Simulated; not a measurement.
Input for the program (plane-wave DFT, PAW):

```yaml
crystal:
  lattice:
    - [1.4053036779, 0.8113524567, 4.8145016877]
    - [-1.4053036779, 0.8113524567, 4.8145016877]
    - [0.0, -1.6227049135, 4.8145016877]
  atoms:
    - { symbol: Ni, position: [0.0, 0.0, 0.0] }
    - { symbol: O, position: [0.6012961353, 0.6012961353, 0.6012961353] }
    - { symbol: O, position: [0.3987038647, 0.3987038647, 0.3987038647] }
basis:
  ecutwfc: 420
kpoints:
  mp_grid: { grid: [12, 12, 12] }
  band_path:
    path:
      - [[0.0, 0.0, 0.0], [0.5, 0.5, 0.5], [0.81440008, 0.18559992, 0.5]]
      - [[0.5, -0.18559992, 0.18559992], [0.5, 0.0, 0.0], [0.0, 0.0, 0.0], [0.34279996, -0.34279996, 0.0]]
      - [[0.65720004, 0.0, 0.34279996], [0.5, 0.0, 0.5], [0.0, 0.0, 0.0]]
    npoints: 14
hamiltonian:
  xc: pbe
  dispersion: d3bj
scf:
  occupations: { method: gaussian, width: 0.02 }
output:
  forces: true
  stress: true
  eigenvalues: true
  populations: true
  dos: { projected: true, de: 0.02, nscf_kmesh: { grid: [18, 18, 18] } }
  bader: true
```

It can be run as
```bash
dft run input.yaml --threads 1 --pin off --backend cpu --events-out ev --progress --plain --runs-dir out  # memory cap (--max-ram) not shown
```

Computed with an electronic-structure code, DFT PBE+D3(BJ), scalar-relativistic, plane waves, PAW.

Abridged output (iterations and final results):

```
SCF iter   1: F=—  HF=-6972.182684 eV  |F-HF|=—  |Δ(HF+E_count)|=         —  Δρ=1.10e-2  dr2=2.42e-2  ethr=1.77e-3  ⟨swp⟩=6.0  Hψ=16342  notcnv=0
SCF iter   2: F=—  HF=-6972.203792 eV  |F-HF|=—  |Δ(HF+E_count)|=   2.11e-2  Δρ=3.06e-2  dr2=2.37e-1  ethr=8.07e-5  ⟨swp⟩=3.4  Hψ=8532  notcnv=0
SCF iter   3: F=—  HF=-6972.180070 eV  |F-HF|=—  |Δ(HF+E_count)|=   2.37e-2  Δρ=6.97e-3  dr2=1.05e-2  ethr=8.07e-5  ⟨swp⟩=3.6  Hψ=7686  notcnv=0
SCF iter   4: F=—  HF=-6972.179107 eV  |F-HF|=—  |Δ(HF+E_count)|=   9.62e-4  Δρ=1.33e-3  dr2=2.22e-4  ethr=3.51e-5  ⟨swp⟩=2.0  Hψ=5353  notcnv=0
SCF iter   5: F=—  HF=-6972.179136 eV  |F-HF|=—  |Δ(HF+E_count)|=   2.90e-5  Δρ=1.58e-4  dr2=2.51e-6  ethr=7.41e-7  ⟨swp⟩=2.2  Hψ=4499  notcnv=0
SCF iter   6: F=—  HF=-6972.179086 eV  |F-HF|=—  |Δ(HF+E_count)|=   4.99e-5  Δρ=3.25e-5  dr2=2.19e-7  ethr=8.38e-9  ⟨swp⟩=2.2  Hψ=6649  notcnv=0
SCF iter   7: F=-6972.179086 eV  HF=-6972.179086 eV  |F-HF|=4.65e-9  |Δ(HF+E_count)|=   4.16e-8  Δρ=8.22e-6  dr2=9.53e-9  ethr=3.33e-10  ⟨swp⟩=5.7  Hψ=15643  notcnv=0
SCF 1 converged in 7 iterations: F = -6972.179086 eV  dr2 = 9.53e-9
SCF converged after 7 iterations
Free energy (F): -6972.179086 eV
Harris-Foulkes:  -6972.179086 eV  (|F-HF|=4.65e-9)
Internal energy: -6972.179086 eV  (E = F + TS)
E sigma→0 (E₀):  -6972.179086 eV
Fermi energy:    7.068583 eV
--- Per-component energies (eV) ---
  E_band       = -524.204450
  E_kinetic    = 623.433228
  E_local      = -6373.759345  (includes V_loc(G=0)·N_el)
  E_nonlocal   = 722.123399
  E_hartree    = 2687.683197
  E_xc         = -230.986397
  E_vxc        = -295.821322  (∫ρ·V_xc dr)
  E_paw        = -1934.172121  (= ΣΔE_a)
  E_vpaw       = -575.545733  (= ΣTr[D̂ρ^β])
  E_aug_tail   = 0.004857  (compensation charges beyond the density's cutoff)
  E_ewald      = -2466.068370
  E_disp       = -0.437535  (pairwise vdW)
  E_smearing   =  0.000000  (= −TS)
--- Forces (eV/Å), atoms counted from 1 ---
  atom   1  Ni     0.00000000     0.00000000     0.00000000
  atom   2  O      0.00000000     0.00000000    -0.00154706
  atom   3  O      0.00000000     0.00000000     0.00154706
--- Stress (GPa, compression-positive) ---
       -0.000580       0.000000       0.000000
        0.000000      -0.000580       0.000000
        0.000000       0.000000      -0.046169
  P = ⅓ Tr σ = -0.0158 GPa (-0.158 kbar)
--- Band table (eV; the first three rows and the last of 189) ---
  k-point 0: bands = ["-97.6179", "-58.0514", "-58.0514", "-57.7723", "-12.9756", "-10.5799", "0.8998", "1.1418", "1.1418", "4.4710", "4.4710", "5.4634", "5.4634", "5.7706", "6.1681", "8.8311", "8.8311", "14.0595", "17.8003"]
  k-point 1: bands = ["-97.6176", "-58.0546", "-58.0522", "-57.7718", "-12.8857", "-10.5864", "1.0013", "1.1035", "1.1986", "4.1769", "4.2735", "5.3155", "5.6048", "5.8852", "6.2371", "8.6144", "8.7769", "14.3855", "18.1354"]
  k-point 2: bands = ["-97.6168", "-58.0634", "-58.0543", "-57.7706", "-12.6293", "-10.6079", "1.0276", "1.2850", "1.3542", "3.3832", "3.9200", "5.1637", "5.7763", "6.0729", "6.2643", "8.1346", "8.6627", "15.2146", "18.9633"]
  k-point 188: bands = ["-97.6179", "-58.0514", "-58.0514", "-57.7723", "-12.8981", "-10.7200", "1.1300", "1.1300", "1.4819", "4.4715", "4.4715", "4.6658", "5.5129", "5.5129", "6.4820", "8.7914", "8.7914", "16.0679", "16.1657"]
--- Löwdin populations: 3 sites ---
  site symbol q [e]
     0     Ni     16.7373
     1      O      6.5732
     2      O      6.5732
  spilling = 0.003874 (of n_electrons = 30.000000)
--- Bader charges: 3 sites ---
  site symbol charge [e]  shift [e]
     0     Ni      1.4325     0.0168
     1      O     -0.7163     0.0084
     2      O     -0.7162     0.0084
  estimated error of the sums over rays = 3.4e-4 e
```

The run converged.

Timing: a run of the PBE+D3(BJ) single point behind this (3 atoms in its input) took 2.1 min of wall time on one thread of Intel Xeon at 2.5 GHz (Skylake/Cascade Lake), with a peak memory of 0.51 GiB. The host was shared, so the time is rough. The program was a development build.
